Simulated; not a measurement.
## CdTe: the change of pressure and largest V_zz with volume scale

Periodic Kohn-Sham DFT of a crystal at fixed atoms, scaled to volume_scale times the given cell; pressure positive in compression, energy less spherical unpolarised free atoms, largest_vzz the field gradient of largest size among the nuclei. The results are calculated, by an electronic-structure code.

The cell before it is scaled or strained (space group P3_121, No. 152):
```
cell vectors (Å)
   4.6247     0.0000     0.0000
  -2.3123     4.0051     0.0000
   0.0000     0.0000    10.5000
atoms (fractions of the cell vectors)
Cd  0.00000  0.49363  0.66667
Cd  0.50637  0.50637  0.00000
Cd  0.49363  0.00000  0.33333
Te  0.00000  0.49712  0.16667
Te  0.50288  0.50288  0.50000
Te  0.49712  0.00000  0.83333
```

Settings of every row: method all-electron PAW; functional PBE; relativity scalar; k mesh 9x9x4; filling fermi-dirac; smearing width 0.03 eV; nucleus gaussian.

Atom start moment: 0 on all atoms.

Limits: field gradient without spin-orbit coupling on heavy atoms; no gap: field gradients move with the k mesh; no spin-orbit coupling on heavy atoms; small gap, it may come from the mesh; the cell comes from a prototype or a list of computed structures and needn't be the stable phase.

```
row  volume scale  V (Å³/atom)  pressure (GPa)  largest V_zz (1e21 V/m^2)
  1          0.96       31.118           1.553                    -13.066
  2          0.98       31.766           0.638                    -13.339
  3          0.99        32.09           0.219                    -13.479
  4             1       32.414          -0.175                    -13.618
  5          1.01       32.738          -0.548                    -13.749
  6          1.02       33.062               ?                          ?
```

Question: what pressure and largest V_zz should row 6 give?

Worked fit of pressure. Take u = (V_r/V)^(2/3) − 1 with V_r = 32.09 Å³ an atom, which is twice the finite (Eulerian) strain; such expansions in the strain, on which the Birch-Murnaghan equation of state is built, carry the rest volume and the bulk modulus. The shown rows have u = 0.02072, 0.00679, 0, -0.00667, -0.01324. Least squares give pressure = 0.2191 + 60.435 × u + 190 × u² GPa; a straight line predicts inner rows, each left out in turn, worse (root mean square 0.027 against 0.00053 GPa). The rows lie off it by 0.000, 0.000, 0.000, 0.001, 0.000. The pressure vanishes at u = -0.0037, or V = 32.27 Å³ an atom, and there the bulk modulus at fixed shape and fractions is B = −V dP/dV = (2/3)(1 + u) dP/du = 39.2 GPa. Letting shape and atoms relax would as a rule lower it, by much in layered, chain or molecular crystals. The withheld row has u = -0.0197, so the fit gives 0.2191 + 60.435 × (-0.0197) + 190 × (-0.0197)² = -0.898 GPa.

The calculation gave -0.9 GPa. The fit lies 0.002 GPa (0.082 % of the column's range) above it; its largest miss of a shown row is 0.001 GPa. This row lies beyond the range of the fit.

Worked fit of largest V_zz. Take t = volume scale − 0.99. The shown rows have t = -0.03, -0.01, 0, 0.01, 0.02. Their means are -0.002 and -13.4502 1e21 V/m^2; the sums about the means are S_tt = 0.00148 and S_ty = -0.02029, whose ratio is the slope. Least squares give largest V_zz = −13.4776 − 13.711 × t 1e21 V/m^2. The rows lie off it by 0.000, 0.001, -0.001, -0.003, 0.003. The withheld row has t = 0.03, so the fit gives −13.4776 − 13.711 × (0.03) = -13.889 1e21 V/m^2.

The calculation gave -13.873 1e21 V/m^2. The fit lies 0.016 1e21 V/m^2 (2 % of the column's range) below it; its largest miss of a shown row is 0.003 1e21 V/m^2. This row lies beyond the range of the fit.

Cost: 6 timed runs behind this (inputs of 6 atoms) needed 17 to 55 s of wall time each (median 26 s), on 2 threads of various Arm Neoverse and Intel Xeon processors. Launch command: `dft run input.yaml --threads 2 --pin off --max-ram 6144MiB --backend cpu --events-out ev --progress --plain --runs-dir out`. The hosts were shared, and the program was a development build.
